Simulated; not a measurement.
# Li2MnBr4: a trial structure relaxed

Aim: relax Li2MnBr4 from this start, structure listed in a database for this formula (Cmmm, No. 65), and see where it ends.

Program: an electronic-structure code. Level of theory: DFT PBE, scalar-relativistic, plane waves, PAW. These are calculated values, not measurements.

## Step 1: The structure to begin with

Symmetry: Cmmm, No. 65, orthorhombic system. The conventional cell has a = 7.771 Å, b = 11.007 Å, c = 3.864 Å, α = 90.00°, β = 90.00°, γ = 90.00°. Around Li (site symmetry 2/m) lie 6 Br at 2.74 to 2.75 Å. Mn (site symmetry mmm) is surrounded by 6 Br at 2.68 to 2.69 Å. Br (site symmetry 2mm) is surrounded by 2 Mn at 2.69 Å and 2 Li at 2.75 Å. Br (site symmetry m2m) has 1 Mn at 2.68 Å and 4 Li at 2.74 Å in its first shell of neighbours.

Coordinates:

```cif
data_structure
_symmetry_space_group_name_H-M 'Cmmm'
_symmetry_Int_Tables_number 65
_cell_length_a 7.7710
_cell_length_b 11.0070
_cell_length_c 3.8642
_cell_angle_alpha 90.000
_cell_angle_beta 90.000
_cell_angle_gamma 90.000
_cell_volume 330.53
loop_
_atom_site_label
_atom_site_type_symbol
_atom_site_symmetry_multiplicity
_atom_site_Wyckoff_symbol
_atom_site_fract_x
_atom_site_fract_y
_atom_site_fract_z
_atom_site_occupancy
Li1 Li 4 f 0.25000 0.75000 0.50000 1
Mn1 Mn 2 a 0.00000 0.00000 0.00000 1
Br1 Br 4 h 0.75905 0.00000 0.50000 1
Br2 Br 4 i 0.50000 0.74358 0.00000 1
```

## Step 2: Probe: one point at the start

Contents of input.yaml:

```yaml
crystal:
  lattice:
    - [3.8855132976, -5.5035109874, 0.0]
    - [3.8855132976, 5.5035109874, 0.0]
    - [0.0, 0.0, 3.86419556]
  atoms:
    - { symbol: Li, position: [0.5, 0.0, 0.5] }
    - { symbol: Li, position: [0.0, 0.5, 0.5] }
    - { symbol: Mn, position: [0.0, 0.0, 0.0], spin: 4.0 }
    - { symbol: Br, position: [0.75904582, 0.75904582, 0.5] }
    - { symbol: Br, position: [0.24095418, 0.24095418, 0.5] }
    - { symbol: Br, position: [0.75642367, 0.24357633, 0.0] }
    - { symbol: Br, position: [0.24357633, 0.75642367, 0.0] }
basis:
  ecutwfc: 420
kpoints:
  mp_grid: { grid: [4, 4, 6] }
hamiltonian:
  xc: pbe
scf:
  occupations: { method: gaussian, width: 0.1 }
  lower_state_search: "off"
output:
  forces: true
  stress: true
  eigenvalues: true
  populations: true
magnetization:
  spin_polarized: true
```

The run is started by

```
$ dft run input.yaml --threads 1 --pin off --max-ram 2560MiB --backend cpu --events-out ev --progress --plain --runs-dir out
```

Standard output, cut to the lines that bear on the results:

```text
Warning: RAYON_NUM_THREADS=1 ignored (pool sized by the plan → 1); use --threads N
[...]
Pseudopotentials: kind: paw
Pseudopotential: Li, paw, valence charge 3, recommended cutoff 420 eV (normal), Li.paw
Pseudopotential: Mn, paw, valence charge 15, recommended cutoff 420 eV (normal), Mn.paw
Pseudopotential: Br, paw, valence charge 7, recommended cutoff 420 eV (normal), Br.paw
Functional definition: PBE
[...]
Crystal: 7 atoms, lattice volume = 165.264 Å³
Basis set: ecut = 420 eV, 3235 PW (Γ), exchange–correlation on 96×96×54 points (8 copies of the dense FFT grid, shifted against one another)
Bands: 34, of which v1, the nominal top of the filled ones, is band 25 counted from 1 (24 counted from 0)
Symmetry: 8 space group operations
Space group: Cmmm (ITA 65), of the structure as read, at distance tolerance 5.5e-5 Å
Magnetic group: BNS 65.481 (UNI 579), of the structure as read, at distance tolerance 5.5e-5 Å
k-points: 28 of 96
[...]
Starting moments: Σ|m| = 4 μB on 1 of 7 sites
[...]
SCF iter   1: F=—  HF=-15474.611075 eV  |F-HF|=—  |Δ(HF+E_count)|=         —  Δρ=2.75e-1 (↑8.21e-2 ↓2.75e-1)  dr2=2.84e2  dr2_m=1.49e1  M=0.508 μB ∫|m|=0.518 μB  β_m=0.30  ethr=3.10e-3  ⟨swp⟩=10.0  Hψ=10289  notcnv=0
[...]
spin=Collinear: Kerker preconditioning applied to the charge; magnetization (m = ρ↑ − ρ↓) channel mixes plain (no charge-response kernel on spin).
[...]
SCF converged after 12 iterations
an eigenvalue changed by more than its tolerance at an iteration that met the thresholds in force, so the SCF went on 1 time: the last check found none over its tolerance
Magnetization: 5.0000 μB (27.0000 up, 22.0000 down)
Absolute magnetization: 5.0096 μB (∫|ρ↑−ρ↓|, with the PAW one-centre terms)
Spin contamination: 0.0081 ħ² per cell (⟨S²⟩ above its minimum at these occupations)
[...]
Free energy (F): -15449.488070 eV
[...]
E sigma→0 (E₀):  -15449.488070 eV
Fermi energy:    4.887195 eV
[...]
--- Forces (eV/Å), atoms counted from 1 ---
  atom   1  Li     0.00000000     0.00000000     0.00000000
  atom   2  Li     0.00000000     0.00000000     0.00000000
  atom   3  Mn     0.00000000     0.00000000     0.00000000
  atom   4  Br     0.00755666     0.00000000     0.00000000
  atom   5  Br    -0.00755666     0.00000000     0.00000000
  atom   6  Br     0.00000000     0.00283988     0.00000000
  atom   7  Br     0.00000000    -0.00283988     0.00000000
[...]
--- Stress (GPa, compression-positive) ---
        0.680799       0.000000       0.000000
        0.000000       0.703191       0.000000
        0.000000       0.000000       0.668902
  P = ⅓ Tr σ = 0.6843 GPa (6.843 kbar)
--- Band table (eV; the first three rows and the last of 56) ---
[...]
--- Löwdin populations: 7 sites ---
  site symbol       q [e]    m [muB]
     0     Li      2.3963     0.0026
     1     Li      2.3963     0.0026
     2     Mn     13.9467     4.6247
     3     Br      7.4731     0.1120
     4     Br      7.4731     0.1120
     5     Br      7.5148     0.0585
     6     Br      7.5148     0.0585
  spilling = 0.005815 (of n_electrons = 49.000000)
```

It took 31 s on 1 thread of Arm Neoverse V2, shared host; peak memory 0.55 GiB.

By site:

| atom | moment in the atom's sphere (μB) | Löwdin electrons |
| --- | --- | --- |
| Li1 | 0.00 | 2.40 |
| Li2 | 0.00 | 2.40 |
| Mn3 | 4.41 | 13.95 |
| Br4 | 0.07 | 7.47 |
| Br5 | 0.07 | 7.47 |
| Br6 | 0.04 | 7.51 |
| Br7 | 0.04 | 7.51 |

The Löwdin counts miss 0.29 of the 49 electrons, which the atomic orbitals do not span, so they are no charges.

From the probe: pressure 0.7 GPa, largest force 0.01 eV/Å, gap on this mesh 1.70 eV. The gap decides the next run's mesh: 4×4×8 points and a smearing of 0.02 eV.

## Step 3: Full relaxation

input.yaml: that of step 2 with these lines changed.

```diff
@@ -8,3 +8,3 @@
     - { symbol: Li, position: [0.0, 0.5, 0.5] }
-    - { symbol: Mn, position: [0.0, 0.0, 0.0], spin: 4.0 }
+    - { symbol: Mn, position: [0.0, 0.0, 0.0], spin: 4.85 }
     - { symbol: Br, position: [0.75904582, 0.75904582, 0.5] }
@@ -16,3 +16,3 @@
 kpoints:
-  mp_grid: { grid: [4, 4, 6] }
+  mp_grid: { grid: [4, 4, 8] }
 hamiltonian:
@@ -20,4 +20,3 @@
 scf:
-  occupations: { method: gaussian, width: 0.1 }
-  lower_state_search: "off"
+  occupations: { method: gaussian, width: 0.02 }
 output:
@@ -29 +28,6 @@
   spin_polarized: true
+relax:
+  adjacent_minimum: "off"
+  f_tol: 0.01
+  max_steps: 80
+  cell: { stress_tol: 0.05 }
```

The run is started by

```
$ dft run input.yaml --threads 1 --pin off --max-ram 2560MiB --backend cpu --events-out ev --progress --plain --runs-dir out
```

Standard output:

```text
Warning: RAYON_NUM_THREADS=1 ignored (pool sized by the plan → 1); use --threads N
Engine: dft, aarch64-unknown-linux-gnu
[... 5 set-up lines as earlier in the session ...]
  parameter kappa = 0.804
  parameter beta = 0.06672455060314922
  exchange = pbe_x(kappa = kappa, mu = beta*pi^2/3)
  correlation = pbe_c(beta = beta)
Crystal: 7 atoms, lattice volume = 165.264 Å³
Basis set: ecut = 420 eV, 3235 PW (Γ), exchange–correlation on 96×96×54 points (8 copies of the dense FFT grid, shifted against one another)
Bands: 34, of which v1, the nominal top of the filled ones, is band 25 counted from 1 (24 counted from 0)
[... 2 set-up lines as earlier in the session ...]
Magnetic group: BNS 65.481 (UNI 579), of the structure as read, at distance tolerance 5.5e-5 Å
k-points: 35 of 128
Non-local potential: Li, projectors of the file, l = 0: 3, l = 1: 2, l = 2: 1
Non-local potential: Mn, projectors of the file, l = 0: 3, l = 1: 2, l = 2: 3, l = 3: 1
Non-local potential: Br, projectors of the file, l = 0: 2, l = 1: 2, l = 2: 2
PAW form: soft (Blöchl's): semilocal exchange-correlation on the pseudo side does not see the compensation charge
PAW one-centre angular grid: Li, 110 points (default); XC on 64 Gauss nodes
PAW one-centre angular grid: Mn, 590 points (default); XC on 64 Gauss nodes
PAW one-centre angular grid: Br, 110 points (default); XC on 64 Gauss nodes
Initial density: superposition of atomic densities (chi_scale 0.1, normalization cell, long waves kept (reshape's long-wave potential 0.17 eV rms))
Starting moments: Σ|m| = 4.85 μB on 1 of 7 sites
Initial wavefunctions: pseudopotential atomic-orbital guess
Functional: x = pbe(κ = 0.804, μ = 0.2195149727645171), c = pbe(β = 0.06672455060314922)
SCF iter   1: F=—  HF=-15454.013485 eV  |F-HF|=—  |Δ(HF+E_count)|=         —  Δρ=8.23e-2 (↑5.82e-2 ↓8.23e-2)  dr2=4.33e1  dr2_m=3.34e-1  M=4.691 μB ∫|m|=4.694 μB  β_m=0.30  ethr=3.10e-3  ⟨swp⟩=9.5  Hψ=12659  notcnv=0  defer=1
Mixer restart at iter 1: flushing history
preconditioner: auto → Kerker (q_TF=auto, 2.228 Å⁻¹)  [metal: Δε(μ)=0.003 eV  Ē_g=9.882 eV  σ=0.020 eV  W_gap=0.08  n_scr=30 (ndim 8)  ℏωp=17.6 eV  f_vac=0.012  D(μ)=7.50/eV (n_scr^D=64)]
spin=Collinear: Kerker preconditioning applied to the charge; magnetization (m = ρ↑ − ρ↓) channel mixes plain (no charge-response kernel on spin).
SCF iter   2: F=—  HF=-15451.021252 eV  |F-HF|=—  |Δ(HF+E_count)|=    2.99e0  Δρ=2.26e-2 (↑2.10e-2 ↓2.26e-2)  dr2=8.00e0  dr2_m=1.69e-2  M=5.000 μB ∫|m|=5.004 μB  β_m=0.36  ethr=3.10e-3  ⟨swp⟩=3.2  Hψ=5969  notcnv=0  defer=296
preconditioner: auto → Resta (q_TF=auto, 2.228 Å⁻¹)  ε∞=4.1  [insulator: Δε(μ)=0.476 eV  Ē_g=10.017 eV  σ=0.020 eV  W_gap=1.00  n_scr=30 (ndim 8)  ℏωp=17.6 eV  f_vac=0.008  D(μ)=0.00/eV (n_scr^D=0)  ε∞_Penn≈4.1]
spin=Collinear: Resta preconditioning applied to the charge; magnetization (m = ρ↑ − ρ↓) channel mixes plain (no charge-response kernel on spin).
SCF iter   3: F=—  HF=-15449.737861 eV  |F-HF|=—  |Δ(HF+E_count)|=    1.28e0  Δρ=7.97e-3 (↑7.97e-3 ↓7.02e-3)  dr2=1.20e0  dr2_m=3.26e-3  M=5.000 μB ∫|m|=5.007 μB  β_m=0.55  ethr=3.10e-3  ⟨swp⟩=3.3  Hψ=4299  notcnv=0  defer=335
SCF iter   4: F=—  HF=-15449.404645 eV  |F-HF|=—  |Δ(HF+E_count)|=   3.33e-1  Δρ=6.61e-3 (↑3.31e-3 ↓6.61e-3)  dr2=1.28e-1  dr2_m=7.14e-3  M=5.000 μB ∫|m|=5.010 μB  β_m=0.71  ethr=2.44e-3  ⟨swp⟩=2.8  Hψ=3939  notcnv=0  defer=334
SCF iter   5: F=—  HF=-15449.480041 eV  |F-HF|=—  |Δ(HF+E_count)|=         —  Δρ=3.38e-3 (↑6.56e-4 ↓3.38e-3)  dr2=2.57e-2  dr2_m=4.32e-3  M=5.000 μB ∫|m|=5.010 μB  β_m=0.71  ethr=2.61e-4  ⟨swp⟩=2.3  Hψ=3522  notcnv=0  defer=318
Mixer restart at iter 5: flushing history
SCF iter   6: F=—  HF=-15449.489587 eV  |F-HF|=—  |Δ(HF+E_count)|=   9.55e-3  Δρ=2.12e-3 (↑2.12e-3 ↓7.90e-4)  dr2=4.14e-3  dr2_m=2.72e-3  M=5.000 μB ∫|m|=5.011 μB  β_m=0.76  ethr=5.25e-5  ⟨swp⟩=2.8  Hψ=4648  notcnv=0  defer=317
SCF iter   7: F=—  HF=-15449.488594 eV  |F-HF|=—  |Δ(HF+E_count)|=   9.94e-4  Δρ=7.45e-4 (↑7.00e-4 ↓7.45e-4)  dr2=3.38e-3  dr2_m=3.05e-5  M=5.000 μB ∫|m|=5.011 μB  β_m=0.70  ethr=8.46e-6  ⟨swp⟩=2.5  Hψ=4679  notcnv=0  defer=317
SCF iter   8: F=—  HF=-15449.488171 eV  |F-HF|=—  |Δ(HF+E_count)|=   4.23e-4  Δρ=1.35e-4 (↑9.82e-5 ↓1.35e-4)  dr2=1.88e-4  dr2_m=2.13e-6  M=5.000 μB ∫|m|=5.011 μB  β_m=0.85  ethr=6.90e-6  ⟨swp⟩=2.0  Hψ=4291  notcnv=0  defer=317
SCF iter   9: F=—  HF=-15449.488328 eV  |F-HF|=—  |Δ(HF+E_count)|=   1.58e-4  Δρ=6.24e-5 (↑5.60e-5 ↓6.24e-5)  dr2=2.48e-5  dr2_m=2.90e-7  M=5.000 μB ∫|m|=5.011 μB  β_m=0.93  ethr=3.83e-7  ⟨swp⟩=2.0  Hψ=3673  notcnv=0  defer=317
SCF iter  10: F=—  HF=-15449.488374 eV  |F-HF|=—  |Δ(HF+E_count)|=   4.59e-5  Δρ=1.28e-5 (↑1.28e-5 ↓8.66e-6)  dr2=7.98e-7  dr2_m=1.11e-8  M=5.000 μB ∫|m|=5.011 μB  β_m=0.96  ethr=5.05e-8  ⟨swp⟩=2.1  Hψ=3377  notcnv=0  defer=317
SCF iter  11: F=—  HF=-15449.488375 eV  |F-HF|=—  |Δ(HF+E_count)|=   7.60e-7  Δρ=2.60e-6 (↑1.92e-6 ↓2.60e-6)  dr2=5.11e-8  dr2_m=3.58e-10  M=5.000 μB ∫|m|=5.011 μB  β_m=0.98  ethr=1.63e-9  ⟨swp⟩=2.0  Hψ=3904  notcnv=0  defer=317
SCF iter  12: F=-15449.488375 eV  HF=-15449.488375 eV  |F-HF|=3.67e-9  |Δ(HF+E_count)|=   4.73e-8  Δρ=7.37e-7 (↑7.37e-7 ↓4.90e-7)  dr2=2.26e-9  dr2_m=1.47e-10  M=5.000 μB ∫|m|=5.011 μB  ethr=1.04e-10  ⟨swp⟩=11.3  Hψ=12968  notcnv=0
SCF 1 converged in 12 iterations: F = -15449.488375 eV  dr2 = 2.26e-9
relax step   1: F+E_penalty+E_count = -15449.48837517 eV  Δ(F+E_penalty+E_count) = +0.000e0 eV  max|allowed force component| = 7.667e-3 eV/Å  Δτ_max = 0.0000 Å  P = +0.683 GPa  Ω = 165.264 Å³  (12 SCF iters, dr2 threshold 1.00e-7 eV, accepted)
[... 17 lines left out ...]
relax step   2: F+E_penalty+E_count = -15449.49752026 eV  Δ(F+E_penalty+E_count) = -9.145e-3 eV  max|allowed force component| = 6.833e-2 eV/Å  Δτ_max = 0.0456 Å  P = +0.004 GPa  Ω = 171.979 Å³  energy of the carried Pulay correction = -6.747e-4 eV  (8 SCF iters, dr2 threshold 7.00e-7 eV, accepted)
[... 14 lines left out ...]
relax step   3: F+E_penalty+E_count = -15449.49739166 eV  Δ(F+E_penalty+E_count) = +1.286e-4 eV  max|allowed force component| = 8.345e-2 eV/Å  Δτ_max = 0.0282 Å  P = -0.268 GPa  Ω = 171.426 Å³  energy of the carried Pulay correction = -6.203e-4 eV  (8 SCF iters, dr2 threshold 2.92e-7 eV, rejected (line search))
[... 15 lines left out ...]
relax step   4: F+E_penalty+E_count = -15449.49924571 eV  Δ(F+E_penalty+E_count) = -1.725e-3 eV  max|allowed force component| = 6.748e-3 eV/Å  Δτ_max = 0.0138 Å  P = -0.038 GPa  Ω = 171.225 Å³  energy of the carried Pulay correction = -6.004e-4 eV  (9 SCF iters, accepted)
[... 13 lines left out ...]
relax step   5: F+E_penalty+E_count = -15449.49938976 eV  Δ(F+E_penalty+E_count) = -1.441e-4 eV  max|allowed force component| = 2.107e-3 eV/Å  Δτ_max = 0.0028 Å  P = +0.003 GPa  Ω = 170.791 Å³  energy of the carried Pulay correction = -5.575e-4 eV  (7 SCF iters, dr2 threshold 1.37e-8 eV, accepted)
[... 14 lines left out ...]
relax step   6: F+E_penalty+E_count = -15449.49990365 eV  Δ(F+E_penalty+E_count) = -5.139e-4 eV  max|allowed force component| = 2.067e-3 eV/Å  Δτ_max = 0.0000 Å  P = +0.001 GPa  Ω = 170.791 Å³  stress off target by 1.07e-2 GPa  SCF on the basis re-selected at this cell (its energy is not comparable with the rows above)  (8 SCF iters)
basis re-selected at this cell: Δ(F+E_penalty+E_count) = -5.139e-4 eV, ΔP = -0.002 GPa vs the last step (what re-selecting the basis moved, of the pressure what is left beyond the Pulay correction that the steps carried, after the strain that the cell walked since its last selection, with what the two solves' SCF thresholds leave and, on support functions, any second-order correction that the steps lacked; it is no measure of the basis error at this ecutwfc). This SCF's stress stands 1.07e-2 GPa from its target on what of the cell is left free (relax.cell.stress_tol is 5.00e-2 GPa) and its largest allowed force component is 2.07e-3 eV/Å (relax.f_tol is 1.00e-2 eV/Å): within both
SCF converged after 8 iterations
Magnetization: 5.0000 μB (27.0000 up, 22.0000 down)
Absolute magnetization: 5.0099 μB (∫|ρ↑−ρ↓|, with the PAW one-centre terms)
Spin contamination: 0.0082 ħ² per cell (⟨S²⟩ above its minimum at these occupations)
Per-site moments (μB) at R_I (Å): [(0.002465320837809554, 1.143113210830551), (0.0024653208378093237, 1.143113210830551), (4.419966270943754, 1.110312114811543), (0.07198770908761175, 1.1132935849878314), (0.07198770908761193, 1.1132935849878312), (0.037307679810585984, 1.110312114811543), (0.03730767981058635, 1.110312114811543)]
Free energy (F): -15449.499904 eV
Harris-Foulkes:  -15449.499904 eV  (|F-HF|=3.64e-12)
Internal energy: -15449.499904 eV  (E = F + TS)
E sigma→0 (E₀):  -15449.499904 eV
Fermi energy:    4.572617 eV
--- Per-component energies (eV) ---
  E_band       = -632.471849
  E_kinetic    = 875.098236
  E_local      = -4580.188851  (includes V_loc(G=0)·N_el)
  E_nonlocal   = 469.019814
  E_hartree    = 1785.154354
  E_xc         = -1190.207389
  E_vxc        = -583.413321  (∫ρ·V_xc dr)
  E_paw        = -10337.000360  (= ΣΔE_a)
  E_vpaw       = -383.296505  (= ΣTr[D̂ρ^β])
  E_aug_tail   = 0.000026  (compensation charges beyond the density's cutoff)
  E_ewald      = -2471.375734
  E_smearing   = -0.000000  (= −TS)
  E_closure    = -0.000000  (closes the sum)
  Σ components = -15449.499904   (vs F -15449.499904, Δ=0.00e0)
--- Forces (eV/Å), atoms counted from 1 ---
  atom   1  Li     0.00000000     0.00000000     0.00000000
  atom   2  Li    -0.00000000     0.00000000     0.00000000
  atom   3  Mn     0.00000000     0.00000000     0.00000000
  atom   4  Br     0.00033808     0.00000000     0.00000000
  atom   5  Br    -0.00033808     0.00000000     0.00000000
  atom   6  Br     0.00000000     0.00206672     0.00000000
  atom   7  Br     0.00000000    -0.00206672     0.00000000
  max |Σ_I F_I| component: 5.42e-20 eV/Å
--- Stress (GPa, compression-positive) ---
       -0.010727       0.000000       0.000000
        0.000000       0.008246       0.000000
        0.000000       0.000000       0.004579
  P = ⅓ Tr σ = 0.0007 GPa (0.007 kbar)
--- Band table (eV; the first three rows and the last of 70) ---
  k-point 0 ↑: bands = ["-77.3137", "-46.0742", "-46.0678", "-46.0634", "-42.1067", "-42.1064", "-11.1719", "-10.6527", "-10.6440", "-10.5117", "-1.0252", "-0.6808", "-0.4297", "0.3054", "0.3716", "1.2188", "1.2454", "1.2908", "1.5748", "1.6769", "2.2496", "2.3065", "2.3086", "2.3109", "2.4205", "3.6442", "3.6886", "6.7309", "8.0995", "8.2072", "8.2570", "10.0100", "10.5361", "10.7166"]
[... 3 lines left out ...]
--- Relaxed structure (5 steps of the walk, 4 accepted, 1 SCFs on fresh bases) ---
  F+E_penalty+E_count = -15449.49990365 eV   max|allowed force component| = 2.067e-3 eV/Å   (the final SCF, on the basis selected at the relaxed cell)
  cell:  # Å, volume = 170.7914 Å³
    - [3.940696221730681, -5.566500563281887, 0.0]
    - [3.940696221730681, 5.566500563281887, 0.0]
    - [0.0, 0.0, 3.892967409369994]
  atoms:
    - { symbol: Li, position: [0.5, 0.0, 0.5] }
    - { symbol: Li, position: [0.0, 0.5, 0.5] }
    - { symbol: Mn, position: [2.2514503922370976e-20, -2.251450392237097e-20, 0.0] }
    - { symbol: Br, position: [0.7627890282216351, 0.7627890282216351, 0.5] }
    - { symbol: Br, position: [0.2372109717783649, 0.2372109717783649, 0.5] }
    - { symbol: Br, position: [0.7582264025417146, 0.24177359745828542, 0.0] }
    - { symbol: Br, position: [0.24177359745828542, 0.7582264025417146, 0.0] }
--- Löwdin populations: 7 sites ---
  site symbol       q [e]    m [muB]
     0     Li      2.3912     0.0027
     1     Li      2.3912     0.0027
     2     Mn     13.9422     4.6324
     3     Br      7.4781     0.1095
     4     Br      7.4781     0.1095
     5     Br      7.5197     0.0572
     6     Br      7.5197     0.0572
  spilling = 0.005710 (of n_electrons = 49.000000)
```

Run time: 2.6 min. Hardware: 1 thread of Arm Neoverse V2, shared host; peak memory 0.63 GiB.

The steps of the relaxation:

```csv
step,E - E(step 1) (eV/cell),largest force component (eV/Å),pressure (GPa),volume (Å³)
1,0.0000,0.0077,0.68,165.26
2,-0.0091,0.0683,0.00,171.98
3,-0.0090,0.0834,-0.27,171.43
4,-0.0109,0.0067,-0.04,171.22
5,-0.0110,0.0021,0.00,170.79
6,-0.0115,0.0021,0.00,170.79
```

Step 1 is the start. Step 6 repeats the geometry before it on a plane-wave basis chosen anew for that cell, so its energy need not be comparable with the rows above. Step 3 was tried and not accepted.

Lengths and angles in the start's conventional setting:

|  | before | after | change |
| --- | --- | --- | --- |
| a (Å) | 7.771 | 7.881 | +1.4 % |
| b (Å) | 11.007 | 11.133 | +1.1 % |
| c (Å) | 3.864 | 3.893 | +0.7 % |
| volume (Å³/atom) | 23.61 | 24.40 | +3.3 % |
| shortest distance (Å) | 2.681 | 2.692 | +0.4 % |
| space group (0.01 Å) | Cmmm | Cmmm | same |

The run keeps the 8 symmetry operations of the start, so it could not have lowered the symmetry.

By site:

| atom | moment in the atom's sphere (μB) | Löwdin electrons |
| --- | --- | --- |
| Li1 | 0.00 | 2.39 |
| Li2 | 0.00 | 2.39 |
| Mn3 | 4.42 | 13.94 |
| Br4 | 0.07 | 7.48 |
| Br5 | 0.07 | 7.48 |
| Br6 | 0.04 | 7.52 |
| Br7 | 0.04 | 7.52 |

The Löwdin counts miss 0.28 of the 49 electrons, which the atomic orbitals do not span, so they are no charges.

(Continued in part 2 of 2.)
